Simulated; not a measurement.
**NbB2: the crystal squeezed far**

The task here is to estimate one member of a computed series from the others.

Program: an electronic-structure code. Level of theory: DFT, PBE, PAW with the program's default frozen-core files, scalar-relativistic. These are calculated values, not measurements.

1 further run of the same task is left out (it didn't finish).

## Starting point

Symmetry: P6/mmm, No. 191, hexagonal system. The conventional cell has a = 3.111 Å, b = 3.111 Å, c = 3.345 Å, α = 90.00°, β = 90.00°, γ = 120.00°. Nb (site symmetry 6/mmm) is surrounded by 12 B at 2.45 Å. Around B (site symmetry -6m2) lie 3 B at 1.80 Å and 6 Nb at 2.45 Å.

As a file:

```cif
data_structure
_symmetry_space_group_name_H-M 'P 1'
_symmetry_Int_Tables_number 1
_cell_length_a 3.1111
_cell_length_b 3.1111
_cell_length_c 3.3452
_cell_angle_alpha 90.000
_cell_angle_beta 90.000
_cell_angle_gamma 120.000
_cell_volume 28.04
loop_
_atom_site_label
_atom_site_type_symbol
_atom_site_fract_x
_atom_site_fract_y
_atom_site_fract_z
_atom_site_occupancy
Nb1 Nb 0.00000 0.00000 0.00000 1
B1 B 0.33333 0.66667 0.50000 1
B2 B 0.66667 0.33333 0.50000 1
```

Whether this phase is the stable one at these pressures isn't tested.

Atoms are numbered in the order of the input: Nb1, B2, B3.

Set-up of the first run:

Contents of input.yaml:

```yaml
crystal:
  lattice:
    - [3.1110939549, 0.0, 0.0]
    - [-1.5555469774, 2.6942863985, 0.0]
    - [0.0, 0.0, 3.34520631]
  atoms:
    - { symbol: Nb, position: [0.0, 0.0, 0.0] }
    - { symbol: B, position: [0.3333333333, 0.6666666667, 0.5] }
    - { symbol: B, position: [0.6666666667, 0.3333333333, 0.5] }
kpoints:
  mp_grid: { grid: [13, 13, 11] }
  band_path:
    path:
      - [0.0, 0.0, 0.0]
      - [0.5, 0.0, 0.0]
      - [0.3333333333, 0.3333333333, 0.0]
      - [0.0, 0.0, 0.0]
      - [0.0, 0.0, 0.5]
      - [0.5, 0.0, 0.5]
      - [0.3333333333, 0.3333333333, 0.5]
      - [0.0, 0.0, 0.5]
      - [0.5, 0.0, 0.5]
    npoints: 6
scf:
  occupations: { method: fermi_dirac, width: 0.05 }
hamiltonian:
  xc: pbe
  pseudopotentials: { kind: paw }
output:
  forces: true
  stress: true
  eigenvalues: true
  efg: { contact_densities: true }
  populations: true
```

Launch:

```sh
dft run input.yaml --threads 1 --pin off --max-ram 3072MiB --backend cpu --events-out ev --progress --plain --runs-dir out
```

Among the steps run: Volume scaled by 1, PAW; Volume scaled by 0.85, PAW; Volume scaled by 0.6, PAW; Volume scaled by 0.4, PAW.

One table of the session follows, with a row left open; its other results are not shown here.

```
method  volume over the first  volume (Å³/atom)  pressure (GPa)
   PAW                      1             9.347           -1.83
   PAW                   0.85             7.945           61.13
   PAW                    0.6                 ?               ?
   PAW                    0.4             3.739         1460.63
```

Estimate the missing values for PAW, 0.6.

The run gave: volume (Å³/atom): 5.608; pressure (GPa): 388.22. In the column «volume (Å³/atom)» it lies between PAW, 0.4 (3.739) and PAW, 0.85 (7.945).

Limits of these values: Warnings in the runs' records: gradients without spin orbit.

Time and hardware: 4 timed runs behind this (inputs of 3 atoms) took 4.8 to 5.8 s of wall time each, on one thread of Arm Neoverse V1. The hosts were shared, so the times are rough. The program was a development build.
